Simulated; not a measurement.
The cell comes from COD entry 9009128, which wasn't checked; take it as a given geometry. It differs from other determinations.

A run of the program printed the following.

```
Fe: projections on atomic orbitals take those of the free atom 1s2 2s2 2p6 3s2 3p6 3d6 4s2, of charge +0.00 (hamiltonian.pseudopotentials.projection_atoms)
Cl: projections on atomic orbitals take those of the free atom 1s2 2s2 2p6 3s2 3p5, of charge +0.00 (hamiltonian.pseudopotentials.projection_atoms)
LAPW: plane waves up to 8.262 Å⁻¹, error target 5.0e-4 eV per atom; small_component_spin mean_spin; Cl in spheres of 1.154 Å, 15 of its electrons in bands, Dirac shells []; Fe in spheres of 1.377 Å, 16 of its electrons in bands, Dirac shells []
Engine: dft
Pseudopotentials: kind: all_electron
Pseudopotential: Fe, LAPW, valence charge 16, Koelling and Harmon's equation, gaussian nucleus
Pseudopotential: Cl, LAPW, valence charge 15, Koelling and Harmon's equation, gaussian nucleus
Functional definition: PBE
  parameter kappa = 0.804
  parameter beta = 0.06672455060314922
  exchange = pbe_x(kappa = kappa, mu = beta*pi^2/3)
  correlation = pbe_c(beta = beta)
Crystal: 3 atoms, lattice volume = 64.843 Å³
Basis set: ecut = 260.09985258292886 eV, 633 PW (Γ), FFT grids on a1−a3, a2−a3, a3, exchange–correlation at level 2
Bands: 30, of which v1, the nominal top of the filled ones, is band 23 counted from 1 (22 counted from 0)
Symmetry: 12 space group operations
Space group: R-3m (ITA 166), of the structure as read, at distance tolerance 4.0e-5 Å
Magnetic group: BNS 166.97 (UNI 1327), of the structure as read, at distance tolerance 4.0e-5 Å
k-points: 146 of 1331
Non-local potential: Fe, projectors of the file, none
Non-local potential: Cl, projectors of the file, none
Initial density: superposition of atomic densities (chi_scale 0.1, normalization cell, long waves kept (reshape's long-wave potential 0.36 eV rms))
Starting moments: Σ|m| = 3 μB on 1 of 3 sites
Initial wavefunctions: plane waves of lowest kinetic energy (no species holds an atomic orbital)
Functional: x = pbe(κ = 0.804, μ = 0.2195149727645171), c = pbe(β = 0.06672455060314922)
iter 1 solved again at ethr=7.96e-4 eV; its pass at ethr=1.00e-1 eV (dr2=3.66e-1 eV) is discarded
SCF iter   1: F=—  HF=-59752.419128 eV  |F-HF|=—  |Δ(HF+E_count)|=         —  Δρ=1.94e-2 (↑1.65e-2 ↓1.94e-2)  dr2=3.67e-1  dr2_m=1.34e-1  M=4.000 μB ∫|m|=4.002 μB  β_m=0.30  ethr=7.96e-4  ⟨swp⟩=2.1  Hψ=58531  notcnv=0
Mixer restart at iter 1: flushing history
preconditioner: auto → Kerker (q_TF=auto, 2.577 Å⁻¹)  [metal: Δε(μ)=0.019 eV  Ē_g=11.040 eV  σ=0.050 eV  W_gap=0.09  n_scr=22 (ndim 8)  ℏωp=21.6 eV  f_vac=0.125  D(μ)=3.20/eV (n_scr^D=28)]
spin=Collinear: Kerker preconditioning applied to the charge; magnetization (m = ρ↑ − ρ↓) channel mixes plain (no charge-response kernel on spin).
SCF iter   2: F=—  HF=-59752.278624 eV  |F-HF|=—  |Δ(HF+E_count)|=   1.41e-1  Δρ=1.42e-2 (↑1.17e-2 ↓1.42e-2)  dr2=2.26e-1  dr2_m=6.52e-2  M=4.000 μB ∫|m|=4.004 μB  β_m=0.63  ethr=7.96e-4  ⟨swp⟩=2.0  Hψ=26422  notcnv=0
iter 3 solved again at ethr=3.32e-5 eV; its pass at ethr=4.91e-4 eV (dr2=1.53e-2 eV) is discarded
SCF iter   3: F=—  HF=-59752.233396 eV  |F-HF|=—  |Δ(HF+E_count)|=         —  Δρ=2.52e-3 (↑2.21e-3 ↓2.52e-3)  dr2=1.53e-2  dr2_m=1.04e-3  M=4.000 μB ∫|m|=4.014 μB  β_m=0.63  ethr=3.32e-5  ⟨swp⟩=2.0  Hψ=44194  notcnv=0
Mixer restart at iter 3: flushing history
SCF iter   4: F=—  HF=-59752.259188 eV  |F-HF|=—  |Δ(HF+E_count)|=         —  Δρ=3.00e-3 (↑2.12e-3 ↓3.00e-3)  dr2=3.20e-2  dr2_m=1.80e-4  M=4.000 μB ∫|m|=4.019 μB  β_m=0.48  ethr=3.32e-5  ⟨swp⟩=3.0  Hψ=28656  notcnv=0
the basis was enlarged: its passes take 2.6 MiB over the memory plan, 2 of 2 planned eigensolver slots
SCF iter   5: F=—  HF=-59752.220842 eV  |F-HF|=—  |Δ(HF+E_count)|=   3.83e-2  Δρ=1.39e-3 (↑1.39e-3 ↓1.23e-3)  dr2=6.19e-3  dr2_m=9.75e-5  M=4.000 μB ∫|m|=4.017 μB  β_m=0.74  ethr=3.32e-5  ⟨swp⟩=3.0  Hψ=27713  notcnv=0
SCF iter   6: F=—  HF=-59752.228185 eV  |F-HF|=—  |Δ(HF+E_count)|=   7.34e-3  Δρ=3.07e-4 (↑1.73e-4 ↓3.07e-4)  dr2=1.98e-4  dr2_m=6.60e-6  M=4.000 μB ∫|m|=4.018 μB  β_m=0.78  ethr=1.35e-5  ⟨swp⟩=3.0  Hψ=26832  notcnv=0
SCF iter   7: F=—  HF=-59752.228400 eV  |F-HF|=—  |Δ(HF+E_count)|=   2.14e-4  Δρ=1.34e-4 (↑8.93e-5 ↓1.34e-4)  dr2=4.68e-5  dr2_m=8.92e-7  M=4.000 μB ∫|m|=4.018 μB  β_m=0.89  ethr=4.31e-7  ⟨swp⟩=2.7  Hψ=25044  notcnv=0
SCF iter   8: F=—  HF=-59752.228479 eV  |F-HF|=—  |Δ(HF+E_count)|=   7.97e-5  Δρ=4.23e-5 (↑4.02e-5 ↓4.23e-5)  dr2=1.04e-5  dr2_m=9.88e-9  M=4.000 μB ∫|m|=4.017 μB  β_m=0.94  ethr=1.02e-7  ⟨swp⟩=3.0  Hψ=26121  notcnv=0
SCF iter   9: F=—  HF=-59752.228492 eV  |F-HF|=—  |Δ(HF+E_count)|=   1.29e-5  Δρ=1.82e-5 (↑1.82e-5 ↓1.74e-5)  dr2=3.89e-6  dr2_m=1.63e-9  M=4.000 μB ∫|m|=4.017 μB  β_m=0.97  ethr=2.26e-8  ⟨swp⟩=3.0  Hψ=25711  notcnv=0
SCF iter  10: F=—  HF=-59752.228495 eV  |F-HF|=—  |Δ(HF+E_count)|=   3.08e-6  Δρ=6.91e-6 (↑6.77e-6 ↓6.91e-6)  dr2=5.66e-7  dr2_m=8.54e-10  M=4.000 μB ∫|m|=4.017 μB  β_m=0.99  ethr=8.45e-9  ⟨swp⟩=3.0  Hψ=26086  notcnv=0
SCF iter  11: F=-59752.228496 eV  HF=-59752.228496 eV  |F-HF|=2.53e-8  |Δ(HF+E_count)|=   1.31e-7  Δρ=2.64e-6 (↑2.64e-6 ↓2.48e-6)  dr2=5.08e-8  dr2_m=6.04e-11  M=4.000 μB ∫|m|=4.017 μB  ethr=1.23e-9  ⟨swp⟩=3.0  Hψ=26047  notcnv=0
SCF 1 converged in 11 iterations: F = -59752.228496 eV  dr2 = 5.08e-8
NSCF: frozen V_eff on 65 k-points
SCF converged after 11 iterations
Magnetization: 4.0000 μB (25.0000 up, 21.0000 down)
Absolute magnetization: 4.0173 μB (∫|ρ↑−ρ↓|)
Spin contamination: 0.0130 ħ² per cell (⟨S²⟩ above its minimum at these occupations)
Per-site moments (μB) at R_I (Å): [(3.620948314973555, 1.377304782377334), (0.15266484159867577, 1.1535537148476056), (0.15266484159867577, 1.1535537148476056)]
Free energy (F): -59752.228496 eV
Harris-Foulkes:  -59752.228496 eV  (|F-HF|=2.53e-8)
Internal energy: -59752.206299 eV  (E = F + TS)
E sigma→0 (E₀):  -59752.217397 eV
Entropy (-TS):   -0.022197 eV (-7.399 meV/atom)
Fermi energy:    6.453944 eV
--- Per-component energies (eV) ---
  E_band       = -3538.239626
  E_kinetic    = 60355.557387
  E_xc         = -3056.790270
  E_electrostatic = -117050.973415  (all electrons and nuclei)
  E_smearing   = -0.022197  (= −TS)
  E_closure    = 0.000000  (closes the sum)
  E_atoms      = -59737.457710  (free atoms, spherical and without spin; not in F)
  Σ components = -59752.228496   (vs F -59752.228496, Δ=0.00e0)
  Basis errors (estimates in eV, not in F): energy 2.7e-4 per atom: plane waves 2.4e-4 (1.4e-4 summed), levels above the bands 2.1e-77, relativity 8.3e-8, radial functions 3.2e-5, core shells 4.7e-10; eigenvalues (radial functions only) 9.7e-7; not estimated: angular momenta, meshes, grids; target (lapw.basis_error) 5.0e-4; muffin-tin radii Cl 1.154 Å, Fe 1.377 Å
--- Forces (eV/Å), atoms counted from 1 ---
  atom   1  Fe    -0.00000000    -0.00000000     0.00000000
  atom   2  Cl    -0.00000000     0.00000000     0.75574857
  atom   3  Cl     0.00000000    -0.00000000    -0.75574857
  max |Σ_I F_I| component: 2.22e-16 eV/Å
--- Stress (GPa, compression-positive) ---
       -2.731444       0.000000       0.000000
        0.000000      -2.731444      -0.000000
        0.000000      -0.000000      -2.669175
  P = ⅓ Tr σ = -2.7107 GPa (-27.107 kbar)
--- Band table (eV; the first three rows and the last of 292) ---
  k-point 0 ↑: bands = ["-240.1396", "-240.1396", "-179.0630", "-179.0630", "-179.0630", "-179.0630", "-179.0588", "-179.0588", "-83.1982", "-49.3444", "-49.1970", "-49.1970", "-9.8735", "-9.0762", "0.2426", "1.6536", "1.6536", "3.3021", "3.3601", "3.3601", "3.8820", "3.8820", "3.9451", "5.1933", "5.1933", "9.1929", "11.2671", "14.4323", "14.4323", "16.4888"]
  k-point 1 ↑: bands = ["-240.1396", "-240.1396", "-179.0630", "-179.0630", "-179.0630", "-179.0630", "-179.0588", "-179.0588", "-83.1982", "-49.3443", "-49.1974", "-49.1971", "-9.8235", "-9.0614", "0.3283", "1.6012", "1.6685", "3.0808", "3.2428", "3.3144", "3.8013", "3.9097", "3.9562", "5.0680", "5.1510", "9.5275", "11.6117", "13.9801", "14.5916", "16.2560"]
  k-point 2 ↑: bands = ["-240.1396", "-240.1396", "-179.0630", "-179.0630", "-179.0630", "-179.0630", "-179.0588", "-179.0588", "-83.1981", "-49.3442", "-49.1984", "-49.1974", "-9.6835", "-9.0227", "0.5661", "1.4799", "1.7028", "2.4082", "3.0468", "3.2828", "3.5461", "3.8536", "4.0178", "4.8902", "5.0701", "10.2632", "12.3162", "13.3819", "14.9573", "15.5032"]
  k-point 145 ↓: bands = ["-240.1040", "-240.1040", "-179.0137", "-179.0137", "-179.0137", "-179.0137", "-179.0098", "-179.0098", "-79.1494", "-45.2978", "-45.2816", "-45.2812", "-9.4213", "-9.1208", "1.5897", "2.4890", "3.0600", "3.2145", "3.6718", "3.8357", "6.2327", "6.2863", "6.8852", "7.7704", "7.8670", "11.2582", "12.0459", "14.9246", "15.4034", "15.5039"]
--- Löwdin populations: 3 sites ---
  site symbol       q [e]    m [muB]
     0     Fe     24.9319     3.6099
     1     Cl     17.4492     0.1984
     2     Cl     17.4492     0.1984
  spilling = 0.002830 (of n_electrons = 60.000000)
```

The cell and starting positions:

```
CELL_PARAMETERS angstrom
1.78950 1.03317 5.84533
-1.78950 1.03317 5.84533
0.00000 -2.06634 5.84533
ATOMIC_POSITIONS crystal
Fe 0.00000 0.00000 0.00000
Cl 0.25000 0.25000 0.25000
Cl 0.75000 0.75000 0.75000
```

Parts of the input that the log doesn't repeat:

```yaml
  band_path:
    path:
      - [0.0, 0.0, 0.0]
      - [0.5, 0.5, 0.5]
      - [0.8125060149, 0.1874939851, 0.5]
      - [0.5, -0.1874939851, 0.1874939851]
      - [0.5, 0.0, 0.0]
      - [0.0, 0.0, 0.0]
      - [0.3437469925, -0.3437469925, 0.0]
      - [0.6562530075, 0.0, 0.3437469925]
      - [0.5, 0.0, 0.5]
    npoints: 8
output:
  forces: true
  stress: true
  eigenvalues: true
  populations: true
  dos: { projected: true, de: 0.2, e_range: [-14, 8] }
```

**Question.** Write the input that produced this log.

**Answer.** 
```yaml
crystal:
  lattice:
    - [1.7895010998, 1.0331689417, 5.84533]
    - [-1.7895010998, 1.0331689417, 5.84533]
    - [0.0, -2.0663378834, 5.84533]
  atoms:
    - { symbol: Fe, position: [0.0, 0.0, 0.0], spin: 3.0 }
    - { symbol: Cl, position: [0.25, 0.25, 0.25] }
    - { symbol: Cl, position: [0.75, 0.75, 0.75] }
magnetization:
  spin_polarized: true
kpoints:
  mp_grid: { grid: [11, 11, 11] }
  band_path:
    path:
      - [0.0, 0.0, 0.0]
      - [0.5, 0.5, 0.5]
      - [0.8125060149, 0.1874939851, 0.5]
      - [0.5, -0.1874939851, 0.1874939851]
      - [0.5, 0.0, 0.0]
      - [0.0, 0.0, 0.0]
      - [0.3437469925, -0.3437469925, 0.0]
      - [0.6562530075, 0.0, 0.3437469925]
      - [0.5, 0.0, 0.5]
    npoints: 8
scf:
  occupations: { method: fermi_dirac, width: 0.05 }
hamiltonian:
  xc: pbe
  pseudopotentials: { kind: all_electron, lapw: { basis_error: 0.0005 } }
output:
  forces: true
  stress: true
  eigenvalues: true
  populations: true
  dos: { projected: true, de: 0.2, e_range: [-14, 8] }
```
This is the input that was run; digits and keys that the log doesn't show could differ in an equivalent one.

Timing: the run behind this (3 atoms in its input) needed 3.2 min (wall time) on one thread (processor not recorded). The program was a development build.
